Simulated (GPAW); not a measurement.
Crystal: InAs.

```xyz
4
Lattice="4.3114 0.0000 0.0000 -2.1557 3.7338 0.0000 0.0000 0.0000 7.0888" Properties=species:S:1:pos:R:3 pbc="T T T"
In    0.0000    2.4892    0.0042
In    2.1557    1.2446    3.5486
As    0.0000    2.4892    2.6577
As    2.1557    1.2446    6.2021
```

Measurements of this composition are mostly on another form, of space group No. 216.

Base run:

| Quantity | Value |
| --- | --- |
| Program | GPAW 26.7.0 |
| Functional | TPSS |
| Potentials or basis | GPAW PAW data sets (gpaw-data 1.2.1) |
| Cutoff | 600 eV |
| Basis | pw |
| k mesh | 5 × 5 × 3 |
| Occupations | fermi-dirac, width 0.05 eV |
| Spin | no spin polarisation |

Its results: pressure 1.0 GPa; largest force 0.015 eV/Å.

Task: The run is repeated on the same cell with these changes: functional from TPSS to r2SCAN. What comes out?

Result: Pressure -0.2 GPa; largest force 0.011 eV/Å.

Caveats: the PAW data sets were made with another functional, which shifts forces and pressure a little.

Wall time of the runs with 4 atoms in the input: TPSS band structure, 3.3 min; r2SCAN band structure, 3.4 min. They ran on one thread of Intel Xeon 6975P-C (Granite Rapids). The times give a sense of scale, and aren't a controlled comparison. The hosts were shared with other jobs, which can slow a run.
